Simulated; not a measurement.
# MgZn2O3: input, output and frames of a trajectory

Theory: DFT PBE, scalar-relativistic, plane waves, PAW. Cutoff 420 eV, shifted (0.0, 0.0, 0.5 steps) 3×3×2 k-points, Fermi–Dirac smearing of 0.22 eV. The mesh is coarse. No spin polarisation.

18 atoms, starting at 1.10 times the perfect crystal's volume (space group P-3m1, the cell as given, not relaxed at this level); constant energy, velocities drawn at 2600 K, fixed cell; 55 steps of 2 fs. The run is short and not equilibrated.

Self-consistency was reached.

Command:
```bash
dft run input.yaml --threads 4 --pin off --max-ram 5120MiB --backend cpu --events-out ev --progress --plain --runs-dir out
```

Input:
```yaml
crystal:
  lattice:
    - [0.0, -5.4579298265, 0.0]
    - [-4.7267058818, 2.7289649132, 0.0]
    - [0.0, 0.0, -7.6925958084]
  atoms:
    - { symbol: Mg, position: [0.6666666667, 0.3333333333, 0.0] }
    - { symbol: Mg, position: [0.3333333333, 0.6666666667, 0.0] }
    - { symbol: Mg, position: [0.0, 0.0, 0.0] }
    - { symbol: Zn, position: [0.3333333333, 0.3333333333, 0.331584] }
    - { symbol: Zn, position: [0.0, 0.6666666667, 0.331584] }
    - { symbol: Zn, position: [0.6666666667, 1.0, 0.331584] }
    - { symbol: Zn, position: [0.3333333333, 0.0, 0.668416] }
    - { symbol: Zn, position: [0.0, 0.3333333333, 0.668416] }
    - { symbol: Zn, position: [0.6666666667, 0.6666666667, 0.668416] }
    - { symbol: O, position: [0.3333333333, 0.3333333333, 0.8393] }
    - { symbol: O, position: [0.0, 0.6666666667, 0.8393] }
    - { symbol: O, position: [0.6666666667, 1.0, 0.8393] }
    - { symbol: O, position: [0.3333333333, 0.0, 0.1607] }
    - { symbol: O, position: [0.0, 0.3333333333, 0.1607] }
    - { symbol: O, position: [0.6666666667, 0.6666666667, 0.1607] }
    - { symbol: O, position: [0.6666666667, 0.3333333333, 0.5] }
    - { symbol: O, position: [0.3333333333, 0.6666666667, 0.5] }
    - { symbol: O, position: [0.0, 0.0, 0.5] }
basis:
  ecutwfc: 420
kpoints:
  mp_grid: { grid: [3, 3, 2], shift: [0.0, 0.0, 0.5] }
hamiltonian:
  xc: pbe
scf:
  occupations: { method: fermi_dirac, width: 0.2241 }
  lower_state_search: "off"
  convergence: { dr2_threshold: 1.0e-07 }
output:
  forces: true
  stress: true
md:
  timestep: 2.0
  n_steps: 55
  ensemble: nve
  temperature: 2600.0
  initial_velocities: maxwell_boltzmann
  seed: 97836
```

Output (its end):
```
...
Free energy (F): -30798.153749 eV
Harris-Foulkes:  -30798.153749 eV  (|F-HF|=7.24e-8)
Internal energy: -30798.096199 eV  (E = F + TS)
E sigma→0 (E₀):  -30798.124974 eV
Entropy (-TS):   -0.057549 eV (-3.197 meV/atom)
Fermi energy:    8.818176 eV
--- Per-component energies (eV) ---
  E_band       = -681.234961
  E_kinetic    = 2586.160015
  E_local      = -16476.321247  (includes V_loc(G=0)·N_el)
  E_nonlocal   = 4435.973341
  E_hartree    = 6437.148936
  E_xc         = -1569.831932
  E_vxc        = -1266.579196  (∫ρ·V_xc dr)
  E_paw        = -13294.995314  (= ΣΔE_a)
  E_vpaw       = -2834.793899  (= ΣTr[D̂ρ^β])
  E_aug_tail   = 0.019402  (compensation charges beyond the density's cutoff)
  E_ewald      = -12916.249401
  E_smearing   = -0.057549  (= −TS)
  E_closure    = 0.000000  (closes the sum)
  Σ components = -30798.153749   (vs F -30798.153749, Δ=0.00e0)
--- Forces (eV/Å), atoms counted from 1 ---
  atom   1  Mg     0.15367161    -0.57901623     0.69706602
  atom   2  Mg    -0.29636787     1.52838985     1.37205254
  atom   3  Mg    -0.01014386     0.32658808     0.10453283
  atom   4  Zn     0.61889750     1.48343870     0.35660326
  atom   5  Zn    -0.33402558     0.43438847    -0.34238999
  atom   6  Zn     0.21162899     0.55502281     0.63532517
  atom   7  Zn    -1.03892417    -0.83547569     0.04522805
  atom   8  Zn     0.48480438     0.48280569     0.93168792
  atom   9  Zn    -0.09054681     1.54235712     0.15432233
  atom  10  O      0.26343537    -0.75253585    -2.16791077
  atom  11  O      0.72145069     0.54574992    -0.35393191
  atom  12  O     -0.23078599    -1.17384415    -0.95586360
  atom  13  O      0.26652256    -0.68045999     1.16802536
  atom  14  O     -0.27907240    -0.72621844    -0.02286706
  atom  15  O      0.30550665    -0.79205350    -1.02710572
  atom  16  O      0.15454542    -0.15338389     0.03553624
  atom  17  O     -1.56520824     0.33601800     0.63970809
  atom  18  O      0.66465974    -1.54179988    -1.27031171
  max |Σ_I F_I| component: 2.93e-4 eV/Å
--- Stress (GPa, compression-positive) ---
       -4.404556      -0.192382      -1.271368
       -0.192382       0.357727       1.450170
       -1.271367       1.450170      -4.210304
  P = ⅓ Tr σ = -2.7524 GPa (-27.524 kbar)
--- MD trajectory: 55 steps, t = 0.0 → 110.0 fs ---
  final state: T = 1362.5 K   F+E_penalty+E_count = -30798.15374866 eV   E_kin = 2.994063 eV
  conserved energy: peak-to-peak 1.542e-2 eV (8.567e-4 eV/atom) over 110.0 fs
```

Frames along the run (Å, eV/Å; dE is the potential energy from the first frame):

```xyz
18
Lattice="0.000 -5.458 0.000 -4.727 2.729 0.000 0.000 0.000 -7.693" Properties=species:S:1:pos:R:3:forces:R:3 pbc="T T T" time_fs=0.00 dE_eV=0.0000 T_K=2600
Mg   -1.576   -2.729    0.000    0.000    0.000    0.000
Mg   -3.151    0.000    0.000    0.000    0.000    0.000
Mg    0.000    0.000    0.000    0.000    0.000    0.000
Zn   -1.576   -0.910   -2.551    0.000    0.000   -0.015
Zn   -3.151    1.819   -2.551    0.000    0.000   -0.015
Zn   -4.727   -0.910   -2.551    0.000    0.000   -0.015
Zn    0.000   -1.819   -5.142    0.000    0.000    0.015
Zn   -1.576    0.910   -5.142    0.000    0.000    0.015
Zn   -3.151   -1.819   -5.142    0.000    0.000    0.015
O    -1.576   -0.910   -6.456    0.000    0.000    0.051
O    -3.151    1.819   -6.456    0.000    0.000    0.051
O    -4.727   -0.910   -6.456    0.000    0.000    0.051
O     0.000   -1.819   -1.236    0.000    0.000   -0.051
O    -1.576    0.910   -1.236    0.000    0.000   -0.051
O    -3.151   -1.819   -1.236    0.000    0.000   -0.051
O    -1.576   -2.729   -3.846    0.000    0.000    0.000
O    -3.151    0.000   -3.846    0.000    0.000    0.000
O     0.000    0.000   -3.846    0.000    0.000    0.000
18
Lattice="0.000 -5.458 0.000 -4.727 2.729 0.000 0.000 0.000 -7.693" Properties=species:S:1:pos:R:3:forces:R:3 pbc="T T T" time_fs=10.00 dE_eV=1.4138 T_K=1958
Mg   -1.497   -2.641   -0.006   -0.851   -0.933   -0.370
Mg   -3.281    0.125    0.012    1.168   -0.851   -0.041
Mg   -0.006   -0.036   -0.195   -0.328    1.061    1.009
Zn   -1.533   -0.953   -2.581   -0.762    0.025    0.503
Zn   -3.122    1.811   -2.417    0.256   -0.112   -0.385
Zn   -4.755   -0.922   -2.564    0.294   -0.110    0.176
Zn    0.039   -1.866   -5.179   -0.013    0.380    0.166
Zn   -1.512    0.937   -5.147   -0.355   -0.202   -0.070
Zn   -3.192   -1.804   -5.102    0.430    0.071   -0.508
O    -1.672   -1.015   -6.665   -0.065    1.368    1.591
O    -3.114    1.833   -6.552   -0.155    0.223    1.176
O    -4.748   -0.799   -6.571    0.024   -0.653    1.547
O    -0.026   -1.760   -1.093    0.407   -0.253   -1.380
O    -1.484    1.020   -1.293   -0.775   -0.517    0.449
O    -3.287   -1.843   -1.378    0.413    0.293    0.206
O    -1.565   -2.751   -3.565   -0.287   -0.182   -1.623
O    -3.125   -0.005   -3.774   -0.576   -0.142   -0.855
O    -0.228   -0.132   -3.800    1.174    0.534   -1.590
18
Lattice="0.000 -5.458 0.000 -4.727 2.729 0.000 0.000 0.000 -7.693" Properties=species:S:1:pos:R:3:forces:R:3 pbc="T T T" time_fs=20.00 dE_eV=3.6937 T_K=926
Mg   -1.452   -2.591   -0.025   -1.425   -1.877   -0.360
Mg   -3.364    0.217    0.023    2.245   -1.605    0.407
Mg   -0.026   -0.028   -0.348   -0.659    2.318    2.286
Zn   -1.502   -0.995   -2.604   -1.687   -0.054    1.108
Zn   -3.090    1.801   -2.289    0.348   -0.443   -1.128
Zn   -4.778   -0.935   -2.576    0.807    0.026   -0.259
Zn    0.078   -1.908   -5.213    0.097    0.776    0.472
Zn   -1.453    0.962   -5.153   -0.719   -0.316   -0.239
Zn   -3.227   -1.788   -5.069    0.731    0.124   -0.833
O    -1.774   -1.038   -6.783   -0.287    2.423    2.129
O    -3.085    1.860   -6.581   -0.281    0.344    1.522
O    -4.767   -0.727   -6.598   -0.028   -0.944    2.014
O    -0.029   -1.720   -1.033    0.433   -0.872   -2.552
O    -1.438    1.100   -1.320   -1.261   -1.040    1.219
O    -3.398   -1.850   -1.506    0.890    0.431    0.687
O    -1.571   -2.783   -3.378   -0.605   -0.274   -2.679
O    -3.131   -0.019   -3.750   -0.876   -0.183   -1.123
O    -0.384   -0.230   -3.848    2.278    1.164   -2.672
18
Lattice="0.000 -5.458 0.000 -4.727 2.729 0.000 0.000 0.000 -7.693" Properties=species:S:1:pos:R:3:forces:R:3 pbc="T T T" time_fs=30.00 dE_eV=3.2808 T_K=1109
Mg   -1.460   -2.606   -0.054   -1.305   -0.341    0.878
Mg   -3.363    0.248    0.051    1.948   -1.360    0.715
Mg   -0.070    0.060   -0.415   -0.486    0.730    2.535
Zn   -1.494   -1.038   -2.613   -1.010    0.430   -0.206
Zn   -3.053    1.785   -2.178   -0.064   -0.422   -1.920
Zn   -4.791   -0.947   -2.592    0.517    0.532   -0.913
Zn    0.118   -1.938   -5.240    0.227    1.360    0.970
Zn   -1.405    0.982   -5.163   -1.261   -0.208   -0.597
Zn   -3.252   -1.770   -5.048    0.819   -0.060   -0.877
O    -1.888   -0.931   -6.783    0.409    0.747    0.732
O    -3.074    1.907   -6.522   -0.407    0.211    0.915
O    -4.790   -0.708   -6.512   -0.193   -0.616    0.709
O    -0.009   -1.722   -1.114    0.105   -0.058   -1.225
O    -1.465    1.119   -1.278   -0.997   -0.972    1.219
O    -3.455   -1.834   -1.592    1.267    0.199    1.290
O    -1.612   -2.831   -3.347   -0.509   -0.218   -2.489
O    -3.188   -0.044   -3.790   -0.633   -0.340   -0.786
O    -0.413   -0.266   -4.042    1.575    0.384   -0.951
18
Lattice="0.000 -5.458 0.000 -4.727 2.729 0.000 0.000 0.000 -7.693" Properties=species:S:1:pos:R:3:forces:R:3 pbc="T T T" time_fs=40.00 dE_eV=2.8709 T_K=1295
Mg   -1.519   -2.637   -0.050   -0.737    0.833    1.581
Mg   -3.290    0.229    0.103    0.142   -0.025   -0.007
Mg   -0.130    0.178   -0.381    0.561   -1.040    2.377
Zn   -1.501   -1.075   -2.625   -0.497    0.274   -1.290
Zn   -3.017    1.764   -2.095   -0.758    0.191   -2.749
Zn   -4.796   -0.952   -2.620    0.147    0.826   -1.091
Zn    0.161   -1.947   -5.253    0.242    1.808    1.118
Zn   -1.377    1.000   -5.181   -2.033    0.083   -0.650
Zn   -3.265   -1.754   -5.040    0.768   -0.598   -0.838
O    -1.975   -0.778   -6.733    1.772   -1.171    0.264
O    -3.086    1.965   -6.411   -0.270    0.014   -0.240
O    -4.822   -0.726   -6.387   -0.149   -0.183   -1.375
O     0.018   -1.732   -1.266   -0.427    0.272    0.581
O    -1.549    1.084   -1.167   -0.400   -0.240    0.373
O    -3.440   -1.804   -1.603    0.886    0.031    1.505
O    -1.682   -2.892   -3.459   -0.071   -0.269   -1.049
O    -3.281   -0.090   -3.876   -0.021   -0.514    0.105
O    -0.346   -0.278   -4.290    0.844   -0.289    1.384
18
Lattice="0.000 -5.458 0.000 -4.727 2.729 0.000 0.000 0.000 -7.693" Properties=species:S:1:pos:R:3:forces:R:3 pbc="T T T" time_fs=50.00 dE_eV=3.2375 T_K=1131
Mg   -1.608   -2.637    0.014   -0.352    1.105    1.455
Mg   -3.211    0.208    0.154   -1.434    0.774   -0.946
Mg   -0.169    0.260   -0.255    1.073   -1.321    1.846
Zn   -1.515   -1.109   -2.654   -0.318   -0.057   -1.294
Zn   -2.992    1.745   -2.053   -1.158    0.855   -3.219
Zn   -4.798   -0.946   -2.664    0.352    0.629   -0.570
Zn    0.208   -1.932   -5.251    0.006    1.060    0.377
Zn   -1.377    1.017   -5.208   -2.097   -0.396    0.104
Zn   -3.266   -1.746   -5.045    0.765   -1.306   -0.878
O    -1.956   -0.693   -6.662    2.538   -2.138    0.666
O    -3.113    2.025   -6.315    0.113   -0.267   -1.419
O    -4.861   -0.753   -6.340    0.374    0.523   -2.455
O     0.019   -1.728   -1.390   -0.829    0.107    1.110
O    -1.658    1.032   -1.032    0.327    0.237   -0.167
O    -3.373   -1.772   -1.526    0.147    0.038    1.051
O    -1.757   -2.970   -3.634    0.270   -0.182    0.539
O    -3.376   -0.165   -3.954    0.574   -0.359    1.158
O    -0.231   -0.299   -4.461   -0.348    0.699    2.641
18
Lattice="0.000 -5.458 0.000 -4.727 2.729 0.000 0.000 0.000 -7.693" Properties=species:S:1:pos:R:3:forces:R:3 pbc="T T T" time_fs=60.00 dE_eV=2.7291 T_K=1360
Mg   -1.711   -2.595    0.132    0.140    0.798    0.297
Mg   -3.180    0.209    0.174   -0.750   -0.610   -0.301
Mg   -0.170    0.292   -0.058    0.552   -0.872    0.580
Zn   -1.535   -1.143   -2.702   -0.168   -0.033   -0.633
Zn   -2.984    1.738   -2.057   -1.052    0.960   -2.554
Zn   -4.795   -0.930   -2.716    0.228    0.233    0.482
Zn    0.255   -1.901   -5.243   -0.292    0.169   -0.060
Zn   -1.407    1.029   -5.234   -1.115   -0.783    0.366
Zn   -3.256   -1.758   -5.062    0.779   -1.629   -0.819
O    -1.800   -0.724   -6.560    0.524   -0.777   -0.163
O    -3.135    2.067   -6.300    0.034   -0.639   -1.719
O    -4.879   -0.751   -6.431    0.700    0.859   -1.436
O    -0.026   -1.716   -1.451   -0.495    0.008    0.734
O    -1.747    0.994   -0.907    0.998    0.594   -0.678
O    -3.295   -1.739   -1.386   -0.166   -0.150    0.369
O    -1.817   -3.056   -3.781    0.404    0.168    1.442
O    -3.438   -0.259   -3.967    0.890    0.323    1.183
O    -0.136   -0.279   -4.477   -1.212    1.381    2.912
18
Lattice="0.000 -5.458 0.000 -4.727 2.729 0.000 0.000 0.000 -7.693" Properties=species:S:1:pos:R:3:forces:R:3 pbc="T T T" time_fs=70.00 dE_eV=2.5236 T_K=1453
Mg   -1.806   -2.523    0.258    1.132    0.139   -1.866
Mg   -3.181    0.189    0.177   -0.500   -1.199   -0.722
Mg   -0.148    0.287    0.160    0.124   -0.783   -1.456
Zn   -1.557   -1.177   -2.758   -0.004    0.236    0.277
Zn   -2.991    1.745   -2.097   -0.812    0.631   -1.011
Zn   -4.790   -0.911   -2.760   -0.497   -0.286    1.775
Zn    0.297   -1.866   -5.234   -0.655    0.569    0.423
Zn   -1.453    1.030   -5.254   -0.075   -0.859    0.324
Zn   -3.235   -1.792   -5.091    0.566   -1.197   -0.150
O    -1.608   -0.803   -6.460   -0.734    0.461    0.085
O    -3.161    2.072   -6.379   -0.883   -0.849   -0.193
O    -4.857   -0.698   -6.601    0.616    0.847    0.991
O    -0.100   -1.704   -1.470    0.191   -0.048    0.022
O    -1.779    0.992   -0.823    0.988    0.750   -1.191
O    -3.225   -1.714   -1.224   -0.209   -0.330   -0.180
O    -1.853   -3.132   -3.844    0.279    0.653    1.400
O    -3.444   -0.334   -3.916    1.401    0.909   -0.198
O    -0.108   -0.185   -4.326   -0.929    0.357    1.670
18
Lattice="0.000 -5.458 0.000 -4.727 2.729 0.000 0.000 0.000 -7.693" Properties=species:S:1:pos:R:3:forces:R:3 pbc="T T T" time_fs=80.00 dE_eV=3.0719 T_K=1205
Mg   -1.858   -2.446    0.314    1.775   -0.870   -2.942
Mg   -3.200    0.126    0.149    0.249   -0.424   -1.907
Mg   -0.121    0.253    0.321   -0.068   -0.142   -3.008
Zn   -1.578   -1.207   -2.811    0.166    0.606    0.825
Zn   -3.010    1.761   -2.152   -0.750    0.275    0.213
Zn   -4.791   -0.896   -2.779   -0.656   -0.522    2.038
Zn    0.330   -1.823   -5.220   -0.872    0.480    0.781
Zn   -1.501    1.018   -5.270    0.313   -0.803    0.825
Zn   -3.205   -1.844   -5.121    0.130   -0.511    0.886
O    -1.455   -0.857   -6.354   -1.173    0.968    0.673
O    -3.233    2.029   -6.471   -0.544   -0.412    1.204
O    -4.801   -0.599   -6.716   -0.188   -0.085    2.509
O    -0.162   -1.696   -1.486    0.698   -0.198   -0.397
O    -1.754    1.031   -0.806    0.347    0.297   -0.851
O    -3.169   -1.708   -1.071   -0.366   -0.183   -0.499
O    -1.874   -3.170   -3.828    0.063    0.915    0.542
O    -3.370   -0.358   -3.874    1.241    0.762   -0.967
O    -0.134   -0.067   -4.075   -0.366   -0.152    0.077
18
Lattice="0.000 -5.458 0.000 -4.727 2.729 0.000 0.000 0.000 -7.693" Properties=species:S:1:pos:R:3:forces:R:3 pbc="T T T" time_fs=90.00 dE_eV=3.2208 T_K=1138
Mg   -1.840   -2.404    0.262    2.076   -1.677   -1.694
Mg   -3.211    0.047    0.050    0.484    0.628   -1.815
Mg   -0.097    0.215    0.367   -0.385    0.814   -3.258
Zn   -1.598   -1.228   -2.853    0.353    0.930    0.831
Zn   -3.040    1.782   -2.206   -0.798    0.014    0.624
Zn   -4.801   -0.888   -2.770   -0.024   -0.307    1.417
Zn    0.350   -1.774   -5.194   -0.990   -0.309    0.905
Zn   -1.546    0.995   -5.273    0.337   -0.577    1.343
Zn   -3.174   -1.904   -5.139   -0.056    0.146    1.327
O    -1.373   -0.858   -6.213   -1.381    0.575    0.039
O    -3.329    1.964   -6.498    1.251    0.509    1.115
O    -4.756   -0.507   -6.687   -0.850   -1.194    2.477
O    -0.185   -1.700   -1.522    0.898   -0.462   -0.142
O    -1.708    1.088   -0.839   -0.152   -0.122   -0.303
O    -3.137   -1.712   -0.949   -0.885    0.073   -0.999
O    -1.889   -3.154   -3.779   -0.026    0.914   -0.362
O    -3.226   -0.337   -3.885   -0.071    0.281   -0.616
O    -0.183    0.045   -3.816    0.219   -0.236   -0.888
18
Lattice="0.000 -5.458 0.000 -4.727 2.729 0.000 0.000 0.000 -7.693" Properties=species:S:1:pos:R:3:forces:R:3 pbc="T T T" time_fs=100.00 dE_eV=2.8678 T_K=1297
Mg   -1.741   -2.425    0.142    1.775   -1.615   -0.243
Mg   -3.207   -0.007   -0.115   -0.465    1.609    0.133
Mg   -0.086    0.206    0.290   -0.301    0.828   -1.868
Zn   -1.612   -1.236   -2.883    0.555    1.185    0.584
Zn   -3.082    1.803   -2.251   -0.704    0.032    0.299
Zn   -4.812   -0.884   -2.739    0.228    0.229    1.050
Zn    0.355   -1.730   -5.155   -1.152   -0.918    0.886
Zn   -1.585    0.963   -5.257    0.354   -0.128    1.386
Zn   -3.143   -1.961   -5.139   -0.015    0.803    0.941
O    -1.370   -0.824   -6.074   -0.758   -0.019   -1.367
O    -3.358    1.927   -6.461    1.730    1.097    0.209
O    -4.755   -0.481   -6.519   -0.324   -1.423    0.665
O    -0.154   -1.731   -1.565    0.744   -0.708    0.568
O    -1.670    1.139   -0.892   -0.319   -0.384    0.022
O    -3.156   -1.717   -0.887   -0.825   -0.570   -1.324
O    -1.906   -3.084   -3.748   -0.023    0.598   -0.552
O    -3.086   -0.298   -3.932   -1.140    0.186   -0.077
O    -0.219    0.140   -3.608    0.640   -0.802   -1.311
18
Lattice="0.000 -5.458 0.000 -4.727 2.729 0.000 0.000 0.000 -7.693" Properties=species:S:1:pos:R:3:forces:R:3 pbc="T T T" time_fs=110.00 dE_eV=2.7246 T_K=1362
Mg   -1.577   -2.507    0.011    0.154   -0.579    0.697
Mg   -3.217    0.000   -0.277   -0.296    1.528    1.372
Mg   -0.087    0.228    0.140   -0.010    0.327    0.105
Zn   -1.618   -1.227   -2.904    0.619    1.483    0.357
Zn   -3.134    1.824   -2.292   -0.334    0.434   -0.342
Zn   -4.820   -0.877   -2.692    0.212    0.555    0.635
Zn    0.344   -1.698   -5.104   -1.039   -0.835    0.045
Zn   -1.618    0.930   -5.221    0.485    0.483    0.932
Zn   -3.112   -2.007   -5.125   -0.091    1.542    0.154
O    -1.410   -0.793   -6.015    0.263   -0.753   -2.168
O    -3.289    1.951   -6.410    0.721    0.546   -0.354
O    -4.777   -0.540   -6.309   -0.231   -1.174   -0.956
O    -0.081   -1.805   -1.573    0.267   -0.680    1.168
O    -1.649    1.166   -0.946   -0.279   -0.726   -0.023
O    -3.218   -1.754   -0.902    0.306   -0.792   -1.027
O    -1.924   -2.981   -3.746    0.155   -0.153    0.036
O    -3.011   -0.246   -3.982   -1.565    0.336    0.640
O    -0.218    0.185   -3.477    0.665   -1.542   -1.270
```

Wall-clock times with 18 atoms in the input: PBE single point, 2 s; PBE dynamics run, 97 s. They ran on 4 threads (processor not recorded). Each time covers all that its run computed. The program was a development build.
